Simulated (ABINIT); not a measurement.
Set up this calculation in ABINIT 10.8.3 (patched build), as the native input.

```
Task                        : relaxation of cell and atoms
Functional                  : LDA
Potentials or basis         : JTH PAW LDA v2.0
Cutoff                      : 544 eV
k mesh                      : 5 × 5 × 5
Occupations                 : fermi-dirac, width 0.05 eV
Spin                        : no spin polarisation
Cell freedom (optcell)      : 2
Cutoff smearing ecutsm (Ha) : 0.5
Optimiser (ionmov)          : 22
Force stop (Ha/bohr)        : 0.0002
Fine-grid cutoff            : 1088.46 eV
```

The system is SiS2.

```
S Si
1.0
    -2.77961    2.77961    4.33698
     2.77961   -2.77961    4.33698
     2.77961    2.77961   -4.33698
S Si
4 2
Cartesian
  1.3898 1.5732 3.2527
  1.5732 -1.3898 5.4212
  1.2064 4.1694 1.0842
  1.3898 1.2064 -1.0842
  0.0000 0.0000 0.0000
  0.0000 2.7796 2.1685
```

The cell comes from a database or a generator and needn't be the stable form of this composition.

The input as run:

run.abi

```
pp_dirpath "./"
pseudos "S.LDA_PW-JTH.xml, Si.LDA_PW-JTH.xml"

acell 5.8533674228 5.8533674228 5.8533674228 Angstrom
rprim
    -0.4748744603     0.4748744603     0.7409375776
     0.4748744603    -0.4748744603     0.7409375776
     0.4748744603     0.4748744603    -0.7409375776
ntypat 2
znucl 16 14
natom 6
typat 1 1 1 1 2 2
xcart
     2.6263552535     2.9729172217     6.1467781346
     2.9729172217    -2.6263552535    10.2446302244
     2.2797932854     7.8790657606     2.0489260449
     2.6263552535     2.2797932854    -2.0489260449
     0.0000000000     0.0000000000     0.0000000000
     0.0000000000     5.2527105070     4.0978520898
chkprim 0
chksymtnons 0
tolsym 1.0e-6

ecut 20.0
pawecutdg 40.0
pawovlp -1

kptopt 1
ngkpt 5 5 5
nshiftk 1
shiftk 0.0 0.0 0.0

ixc 7

nband 20
occopt 3
tsmear 0.05 eV

nstep 100
tolvrs 1.0e-9

iomode 3
prtwf 0
prtden 0
prteig 0
prtebands 0
enunit 2

ionmov 22
ntime 60
tolmxf 0.0002
optcell 2
dilatmx 1.08
ecutsm 0.5
```

Potentials or basis: JTH PAW LDA v2.0.

Launch:

```bash
$ abinit run.abi > log 2>&1
```

It gave:

```json
{
 "Relaxed volume": "20.75 Å³/atom",
 "Relaxed cell": "a = 5.745 Å, b = 5.745 Å, c = 5.745 Å, α = 124.21°, β = 124.21°, γ = 82.85°",
 "Space group after relaxing (to 0.05 Å)": "I-42d (No. 122)",
 "Energy gained by relaxing": "10.0 meV/atom",
 "Ionic steps": "10",
 "Pressure after relaxing": "0.0 GPa",
 "Band gap on the k mesh": "2.72 eV, direct",
 "Valence electrons inside the program's atomic spheres": "S 3.62; Si 1.58"
}
```

Caveat: an odd mesh through Γ misses points on the zone boundary, where band edges often lie.

Run time: 7.8 min on 1 thread of Intel(R) Xeon(R) 6975P-C (Granite Rapids), with other jobs on the host, peak memory 0.18 GiB.
